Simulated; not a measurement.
Field gradients of YF3 from run to run

Cell of run 1: a computed structure from the Materials Project (it need not be an observed phase).

Space group Pnma (No. 62); a = 6.3882, b = 6.8562, c = 4.3554 Å.

```csv
site,Wyckoff,site symmetry,x,y,z
Y,4c,.m.,0.6308,0.7500,0.9367
F5,8d,1,0.1655,0.4371,0.3814
F9,4c,.m.,0.5218,0.2500,0.5860
```

One atom of each set is listed.

All runs are DFT with the program (plane waves and PAW, scalar-relativistic unless spin–orbit coupling is named, Γ-centred meshes, Fermi–Dirac smearing where given) in this cell.

Run 1: PBE, atoms as given; 420 eV, 3×3×5 k-points, smearing 0.02 eV.
Run 2: r2SCAN, atoms as given; 500 eV, 3×3×5 k-points, smearing 0.02 eV.
Run 3: PBE, gradients read without the response of the cores, atoms as given; 420 eV, 3×3×5 k-points, smearing 0.02 eV.

```json
{"run": "1", "Y V_zz (η)": "6.56 (0.45)", "F5 V_zz (η)": "-5.25 (0.49)", "F9 V_zz (η)": "-5.62 (0.39)"}
{"run": "2", "Y V_zz (η)": "?", "F5 V_zz (η)": "?", "F9 V_zz (η)": "?"}
{"run": "3", "Y V_zz (η)": "6.44 (0.45)", "F5 V_zz (η)": "-5.37 (0.49)", "F9 V_zz (η)": "-5.75 (0.39)"}
```

V_zz in 10²¹ V/m².

Question: Estimate the row of run 2.

Answer: Y: 6.78 (0.44); F5: -5.00 (0.46); F9: -5.34 (0.34). It lies nearest to run 1, from whose tensors on these sites it differs by 0.32 at most (largest principal value of the difference, on F9). Taken one at a time, the functional (r2SCAN with its higher cutoff) moves the tensors on these sites by up to 0.32 (largest principal value of the change, on F9), the response of the cores by 0.13 (F9).

Without spin–orbit coupling (the program notes it for Y) the gradients can shift by some per cent, and by up to a factor of two, as the program warns.

Time and hardware: 3 timed runs behind this (inputs of 16 atoms) took 19 to 40 s of wall time each, on one thread of Arm Neoverse V1. Launch command: `dft run input.yaml --threads 1 --pin off --max-ram 2560MiB --backend cpu --events-out ev --progress --plain --runs-dir out`. The hosts were shared, and the program was a development build.
